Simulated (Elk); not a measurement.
**Eu: Fourier components of the all-electron density**

```
Eu
1.0
    -2.27550    2.27550    2.27550
     2.27550   -2.27550    2.27550
     2.27550    2.27550   -2.27550
Eu
1
Cartesian
  0.0000 0.0000 0.0000
```

The structure is an experimental refinement, used without relaxation.

Where the f shell is localised, expect the real compound to differ from this run without U.

Runs of this kind can end on a higher state of the open shell or of the magnetic order, so this needn't be the ground state of the method.

Spin–orbit coupling is left out, though it moves levels of the heavy atoms by tenths of an eV or more.

These are results of Elk 11.2.3 with local patches, DFT, PBE, all-electron APW+lo, Dirac cores, scalar-relativistic bands, not measurements.

Settings: a Γ-centred 10×10×10 k mesh, Fermi–Dirac smearing of 0.0816 eV, R·Kmax = 8 on the mean sphere radius, lmax = 10, spin-polarised from start moments Eu up, ending with a cell moment of 7.53 μB; no run of a second program bears this one out, and levels, gaps and moments can depend on Elk's basis and start.

|F| is in electrons for the cell listed above (1 atom), for atoms at rest (no thermal factor, no anomalous dispersion); h k l refer to that cell's reciprocal vectors, one member of each set of equal d and |F|.

**Question.** List the first reflections with d and |F|.

**Answer.** 
```tsv
h k l	count	d (Å)	sin θ/λ (1/Å)	F modulus (e)
1 -1 0	12	3.2180	0.155	54.74
1 -1 1	6	2.2755	0.220	50.40
1 -2 0	24	1.8579	0.269	47.03
2 0 0	12	1.6090	0.311	44.37
2 -1 -2	24	1.4392	0.347	42.19
1 1 1	8	1.3138	0.381	40.34
0 2 1	48	1.2163	0.411	38.77
2 2 -2	6	1.1377	0.439	37.40
2 -3 -1	24	1.0727	0.466	36.17
3 0 0	12	1.0727	0.466	36.16
1 3 -3	24	1.0176	0.491	35.07
1 2 -4	24	0.9703	0.515	34.07
```

**Question.** What is F(000)?

**Answer.** The number of electrons in the cell, 63.

The Elk run behind this took 74 s of wall time on one thread (processor not recorded).
